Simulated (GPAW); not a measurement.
CrB2, 3 atoms in the cell. Symmetry: P6/mmm, No. 191, hexagonal system. Conventional cell: a = 2.970 Å, b = 2.970 Å, c = 3.070 Å, α = 90.00°, β = 90.00°, γ = 120.00°. Cr (site symmetry 6/mmm) has 12 B at 2.30 Å as nearest neighbours. B (site symmetry -6m2) is surrounded by 3 B at 1.71 Å. 

- Program: GPAW 26.7.0
- Task: equation of state
- Functional: LDA
- Potentials or basis: the program's PAW data sets (release 1.2.1) made for this functional
- Cutoff: 800 eV
- Basis: pw
- k mesh: 8 × 8 × 7
- Occupations: fermi-dirac, width 0.05 eV
- Spin: collinear spin, ferromagnetic start
- Starting moments: [3.0, 0.0, 0.0] μB
- Maxiter: 150
- Eos scales: [0.94, 0.96, 0.98, 1.0, 1.02, 1.04, 1.06]

Potentials or basis: the program's PAW data sets (release 1.2.1) made for this functional, pw.

Command:

```sh
$ OMP_NUM_THREADS=1 python run.py
```

Hardware: 1 thread of Arm Neoverse V1, on a shared host.

**Question.** How long does it take, and how much memory?

**Answer.** Run time: 4.5 min on 1 thread of Arm Neoverse V1 (shared host), peak memory 0.31 GiB. Counts: scf iterations 110, plane waves 1172, bands 16, k points 40.
